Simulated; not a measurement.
# In2GaAs3 (I-4m2): equation of state, part 2 of 2

Earlier steps stand in the parts before.

## Step 8: Single point, PBE, 29.33 Å³/atom (volume scaled by 1.06)

The input, input.yaml:

```yaml
crystal:
  lattice:
    - [-2.1821590487, 2.1821590487, 9.2377574264]
    - [2.1821590487, -2.1821590487, 9.2377574264]
    - [2.1821590487, 2.1821590487, -9.2377574264]
  atoms:
    - { symbol: In, position: [0.663244, 0.663244, 0.0] }
    - { symbol: In, position: [0.336756, 0.336756, 0.0] }
    - { symbol: As, position: [0.924525, 0.424525, 0.5] }
    - { symbol: As, position: [0.575475, 0.075475, 0.5] }
    - { symbol: As, position: [0.25, 0.75, 0.5] }
    - { symbol: Ga, position: [0.0, 0.0, 0.0] }
hamiltonian:
  xc: pbe
  pseudopotentials: { kind: paw }
kpoints:
  mp_grid: { grid: [9, 9, 9] }
scf:
  occupations: { method: fermi_dirac, width: 0.05 }
output:
  forces: true
  stress: true
  eigenvalues: true
```

Potentials or basis: built-in PAW.

Started as:

```
$ dft run input.yaml --threads 2 --pin off --max-ram 5120MiB --backend cpu --events-out ev --progress --plain --runs-dir out
```

What it wrote:

```text
Warning: RAYON_NUM_THREADS=2 ignored (pool sized by the plan → 2); use --threads N
basis.fft_grid_basis auto: the FFT boxes are laid along the combinations [[1, 0, 1], [0, 1, 1], [0, 0, 1]] of the cell's own vectors, 4.364, 4.364 and 9.740 Å long. The dense box has 30×30×72 points. Along the cell's own vectors, as sized, it would have 72×72×72, 5.76 times as many. Of the 8 symmetry operations that the crystal satisfies within crystal.symmetry.tolerance (time reversal apart; of a slab, those that keep its plane) the dense box along the cell's own vectors carries 8, and the one as laid loses 6 of those. basis.fft_grid_basis: typed keeps the cell's own vectors: state it where this run's energies or levels are differenced outside the engine with another run's, or held beside a run that keeps those vectors.
Engine: dft, x86_64-unknown-linux-gnu
Pseudopotentials: kind: paw
Pseudopotential: In, paw, valence charge 13, recommended cutoff 420 eV (normal), In.paw
Pseudopotential: As, paw, valence charge 15, recommended cutoff 420 eV (normal), As.paw
Pseudopotential: Ga, paw, valence charge 13, recommended cutoff 420 eV (normal), Ga.paw
Functional definition: PBE
  parameter kappa = 0.804
  parameter beta = 0.06672455060314922
  exchange = pbe_x(kappa = kappa, mu = beta*pi^2/3)
  correlation = pbe_c(beta = beta)
Crystal: 6 atoms, lattice volume = 175.954 Å³
Basis set: ecut = 420 eV, 3439 PW (Γ), FFT grids on a1+a3, a2+a3, a3, exchange–correlation on 60×60×144 points (8 copies of the dense FFT grid, shifted against one another)
Bands: 51, of which v1, the nominal top of the filled ones, is band 42 counted from 1 (41 counted from 0)
Symmetry: 8 space group operations
Space group: I-4m2 (ITA 119), of the structure as read, at distance tolerance 5.6e-5 Å
k-points: 75 of 729 (time reversal used)
Non-local potential: In, projectors of the file, l = 0: 2, l = 1: 2, l = 2: 2, l = 3: 2
Non-local potential: As, projectors of the file, l = 0: 2, l = 1: 2, l = 2: 3, l = 3: 1
Non-local potential: Ga, projectors of the file, l = 0: 2, l = 1: 2, l = 2: 3, l = 3: 1
PAW form: soft (Blöchl's): semilocal exchange-correlation on the pseudo side does not see the compensation charge
PAW one-centre angular grid: In, 590 points (default); XC on 64 Gauss nodes
PAW one-centre angular grid: As, 590 points (default); XC on 64 Gauss nodes
PAW one-centre angular grid: Ga, 590 points (default); XC on 64 Gauss nodes
Initial density: superposition of atomic densities (neutral atoms: chi_scale 0, normalization atom), corrected by the library's trained network
Initial wavefunctions: pseudopotential atomic-orbital guess
Functional: x = pbe(κ = 0.804, μ = 0.2195149727645171), c = pbe(β = 0.06672455060314922)
SCF iter   1: F=—  HF=-29548.600133 eV  |F-HF|=—  |Δ(HF+E_count)|=         —  Δρ=2.14e-3  dr2=1.99e-2  ethr=1.77e-3  ⟨swp⟩=6.4  Hψ=14047  notcnv=0  defer=8
preconditioner: auto → Resta (q_TF=auto, 2.412 Å⁻¹)  ε∞=3.2  [insulator: Δε(μ)=0.207 eV  Ē_g=13.735 eV  σ=0.050 eV  W_gap=0.77  n_scr=42 (ndim 8)  ℏωp=20.6 eV  f_vac=0.131  D(μ)=0.07/eV (n_scr^D=0)  ε∞_Penn≈3.2]
SCF iter   2: F=—  HF=-29548.592628 eV  |F-HF|=—  |Δ(HF+E_count)|=   7.50e-3  Δρ=1.07e-3  dr2=3.39e-3  ethr=2.37e-5  ⟨swp⟩=2.1  Hψ=6273  notcnv=0  defer=95
SCF iter   3: F=—  HF=-29548.592280 eV  |F-HF|=—  |Δ(HF+E_count)|=   3.48e-4  Δρ=4.10e-4  dr2=5.20e-4  ethr=4.03e-6  ⟨swp⟩=2.0  Hψ=5642  notcnv=0  defer=39
automatic band count: iteration 3 solves 50 bands in place of 51: the levels show a gap, and the empty bands left out lie too high to hold charge; the band table lists the bands solved (type scf.n_extra_bands for more)
SCF iter   4: F=—  HF=-29548.592357 eV  |F-HF|=—  |Δ(HF+E_count)|=   7.71e-5  Δρ=2.04e-4  dr2=1.26e-4  ethr=6.19e-7  ⟨swp⟩=2.0  Hψ=5642  notcnv=0  defer=39
SCF iter   5: F=—  HF=-29548.592431 eV  |F-HF|=—  |Δ(HF+E_count)|=   7.41e-5  Δρ=9.47e-5  dr2=2.71e-5  ethr=1.50e-7  ⟨swp⟩=2.0  Hψ=5637  notcnv=0  defer=39
SCF iter   6: F=—  HF=-29548.592440 eV  |F-HF|=—  |Δ(HF+E_count)|=   9.40e-6  Δρ=2.93e-5  dr2=1.65e-6  ethr=3.23e-8  ⟨swp⟩=2.0  Hψ=5643  notcnv=0  defer=39
SCF iter   7: F=—  HF=-29548.592443 eV  |F-HF|=—  |Δ(HF+E_count)|=   2.44e-6  Δρ=1.03e-5  dr2=3.35e-7  ethr=1.96e-9  ⟨swp⟩=2.0  Hψ=6384  notcnv=0  defer=39
SCF iter   8: F=-29548.592443 eV  HF=-29548.592443 eV  |F-HF|=1.53e-8  |Δ(HF+E_count)|=   5.45e-7  Δρ=3.08e-6  dr2=2.79e-8  ethr=1.19e-10  ⟨swp⟩=8.1  Hψ=16178  notcnv=0
SCF 1 converged in 8 iterations: F = -29548.592443 eV  dr2 = 2.79e-8
SCF converged after 8 iterations
Free energy (F): -29548.592443 eV
Harris-Foulkes:  -29548.592443 eV  (|F-HF|=1.53e-8)
Internal energy: -29548.591643 eV  (E = F + TS)
E sigma→0 (E₀):  -29548.592043 eV
Entropy (-TS):   -0.000800 eV (-0.133 meV/atom)
Fermi energy:    6.529858 eV
--- Per-component energies (eV) ---
  E_band       = -1048.573266
  E_kinetic    = 904.073699
  E_local      = -11033.899900  (includes V_loc(G=0)·N_el)
  E_nonlocal   = -852.747289
  E_hartree    = 5373.518786
  E_xc         = -733.266361
  E_vxc        = -488.851550  (∫ρ·V_xc dr)
  E_paw        = -15805.512570  (= ΣΔE_a)
  E_vpaw       = -324.180372  (= ΣTr[D̂ρ^β])
  E_aug_tail   = -0.000035  (compensation charges beyond the density's cutoff)
  E_ewald      = -7400.757974
  E_smearing   = -0.000800  (= −TS)
  E_closure    = -0.000000  (closes the sum)
  Σ components = -29548.592443   (vs F -29548.592443, Δ=0.00e0)
--- Forces (eV/Å), atoms counted from 1 ---
  atom   1  In    -0.00000000    -0.00000000    -0.03942441
  atom   2  In    -0.00000000    -0.00000000     0.03942441
  atom   3  As     0.00000000     0.00000000    -0.02610143
  atom   4  As     0.00000000     0.00000000     0.02610143
  atom   5  As     0.00000000     0.00000000    -0.00000000
  atom   6  Ga    -0.00000000     0.00000000     0.00000000
  max |Σ_I F_I| component: 2.06e-16 eV/Å
--- Stress (GPa, compression-positive) ---
       -2.840547      -0.000000       0.000000
       -0.000000      -2.840547       0.000000
        0.000000       0.000000      -2.570712
  P = ⅓ Tr σ = -2.7506 GPa (-27.506 kbar)
--- Band table (eV; the first three rows and the last of 75) ---
  k-point 0: bands = ["-28.5423", "-28.5422", "-28.5420", "-28.5420", "-28.5328", "-28.5325", "-28.5322", "-28.5322", "-28.5284", "-28.5283", "-28.4553", "-28.4553", "-28.4517", "-28.4505", "-28.4452", "-8.2607", "-8.2294", "-8.2294", "-8.2105", "-8.1764", "-7.8724", "-7.8083", "-7.7559", "-7.7559", "-7.7285", "-7.7285", "-7.6965", "-7.6874", "-7.6860", "-7.6793", "-4.9867", "-3.8954", "-3.7889", "1.6767", "1.7952", "4.4885", "4.4885", "4.9205", "4.9205", "5.6622", "6.3727", "6.4329", "6.4329", "8.1241", "8.2368", "8.7792", "9.1412", "10.2299", "10.2299", "10.2383"]
  k-point 1: bands = ["-28.5422", "-28.5421", "-28.5420", "-28.5419", "-28.5328", "-28.5325", "-28.5323", "-28.5322", "-28.5283", "-28.5283", "-28.4554", "-28.4554", "-28.4517", "-28.4505", "-28.4452", "-8.2591", "-8.2335", "-8.2282", "-8.2091", "-8.1773", "-7.8670", "-7.8026", "-7.7672", "-7.7543", "-7.7344", "-7.7323", "-7.6928", "-7.6882", "-7.6850", "-7.6818", "-4.8439", "-3.8130", "-3.7268", "1.4950", "1.6629", "4.1395", "4.2757", "4.5509", "4.8400", "4.8463", "6.0340", "6.0721", "7.6041", "8.7212", "8.8978", "9.3518", "9.4079", "9.7132", "10.7675", "10.8319"]
  k-point 2: bands = ["-28.5422", "-28.5420", "-28.5420", "-28.5419", "-28.5328", "-28.5326", "-28.5324", "-28.5321", "-28.5282", "-28.5282", "-28.4554", "-28.4554", "-28.4516", "-28.4503", "-28.4452", "-8.2572", "-8.2429", "-8.2228", "-8.2064", "-8.1799", "-7.8630", "-7.7917", "-7.7883", "-7.7474", "-7.7416", "-7.7378", "-7.6942", "-7.6906", "-7.6832", "-7.6800", "-4.4430", "-3.6039", "-3.5762", "1.0797", "1.4122", "2.9935", "3.7208", "3.7275", "4.9615", "4.9644", "5.3443", "5.4306", "8.6363", "8.9384", "9.1887", "9.2872", "10.4461", "10.9519", "11.0101", "11.3778"]
  k-point 74: bands = ["-28.5423", "-28.5422", "-28.5420", "-28.5420", "-28.5328", "-28.5325", "-28.5322", "-28.5322", "-28.5284", "-28.5283", "-28.4554", "-28.4553", "-28.4517", "-28.4505", "-28.4452", "-8.2599", "-8.2311", "-8.2293", "-8.2097", "-8.1768", "-7.8653", "-7.8107", "-7.7622", "-7.7557", "-7.7324", "-7.7286", "-7.6950", "-7.6867", "-7.6855", "-7.6806", "-4.7086", "-4.4685", "-3.2772", "0.8021", "3.2629", "3.4317", "4.0666", "4.3567", "5.5915", "5.6181", "5.7928", "5.8512", "7.8310", "8.1521", "8.4366", "8.7993", "9.6152", "9.8339", "11.1925", "11.2026"]
```

Wall time 24 s (2 threads of AMD EPYC 7B13 (Zen 3), shared host); peak memory 0.81 GiB.

What came out:

```yaml
Free_energy: -29548.5924 eV
Pressure: -2.8 GPa
Largest_force: 0.039 eV/Å
Band_gap_on_the_k_mesh: none (metal or under the smearing width)
```

## Step 9: Equation of state, PBE

Potentials or basis: built-in PAW.

This step only gathers the single runs of the series.

What came out:

* Equilibrium volume: 27.58 Å³/atom
* Bulk modulus at fixed shape and positions: 52 GPa
* Pressure derivative of the bulk modulus: 4.8

Energy against volume, from the lowest point:
```
volume (Å³/atom)  energy (meV/atom)
          26.006              16.16
          26.559               6.48
          27.112               1.26
          27.666               0.00
          28.219               2.27
          28.772               7.68
          29.326              15.89
```

Caveat: the cell was scaled at fixed shape and fractional positions, which overstates the stiffness of a crystal with free parameters, most of all of layers and chains.
